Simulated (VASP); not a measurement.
Set up this calculation in VASP 6.6.1, as the native input.

* Task: density of states
* Functional: PBE
* Potentials or basis: VASP PAW PBE potentials, release 64 (Hf_pv, S)
* Cutoff: 520 eV
* k mesh: 8 × 8 × 5
* Occupations: gaussian, width 0.02 eV
* Spin: no spin polarisation
* k mesh for the DOS: 12 × 12 × 8
* Occupations for the DOS: tetrahedron
* Further INCAR settings: ALGO = Normal; EDIFF = 1e-06; NBANDS = 18

Crystal: HfS2.

```
CELL_PARAMETERS angstrom
3.63966 0.00000 0.00000
-1.81983 3.15204 0.00000
0.00000 0.00000 6.05556
ATOMIC_POSITIONS crystal
Hf 0.00000 0.00000 0.00000
S 0.33333 0.66667 0.23605
S 0.66667 0.33333 0.76395
```

The cell is a database's computed one.

These files were run (other wordings do the same):

POSCAR

```
HfS2
1.0
    3.6396641800      0.0000000000      0.0000000000
   -1.8198320900      3.1520416411      0.0000000000
    0.0000000000      0.0000000000      6.0555624700
Hf S
1 2
Direct
    0.0000000000      0.0000000000      0.0000000000
    0.3333333333      0.6666666667      0.2360479500
    0.6666666667      0.3333333333      0.7639520500
```

INCAR.step1

```
ALGO = Normal
EDIFF = 1E-6
ENCUT = 520
GGA = PE
ISIF = 2
ISMEAR = 0
LASPH = True
LCHARG = True
LMAXMIX = 4
LREAL = False
LWAVE = False
NBANDS = 18
NELM = 100
PREC = Accurate
SIGMA = 0.02
```

KPOINTS.step1

```
k-points
0
Gamma
  8 8 5
```

INCAR.step2

```
ALGO = Normal
EDIFF = 1E-6
ENCUT = 520
GGA = PE
ICHARG = 11
ISIF = 2
ISMEAR = -5
LASPH = True
LCHARG = False
LMAXMIX = 4
LORBIT = 11
LREAL = False
LWAVE = False
NBANDS = 18
NEDOS = 1001
NELM = 100
PREC = Accurate
SIGMA = 0.02
```

KPOINTS.step2

```
k-points
0
Gamma
  12 12 8
```

Potentials or basis: VASP PAW PBE potentials, release 64 (Hf_pv, S).

Run with:

```sh
$ cat potpaw_PBE.64/Hf_pv/POTCAR potpaw_PBE.64/S/POTCAR > POTCAR
$ cp INCAR.step1 INCAR
$ cp KPOINTS.step1 KPOINTS
$ mpirun -np 1 vasp_std > vasp.out
$ cp INCAR.step2 INCAR
$ cp KPOINTS.step2 KPOINTS
$ mpirun -np 1 vasp_std > vasp.out
```

It gave:

```yaml
Valence_electrons_inside_the_program's_atomic_spheres: Hf 8.27; S 3.77
```

It took 63 s on 1 thread of Intel(R) Xeon(R) 6975P-C (Granite Rapids) (shared host), peak memory 0.29 GiB.
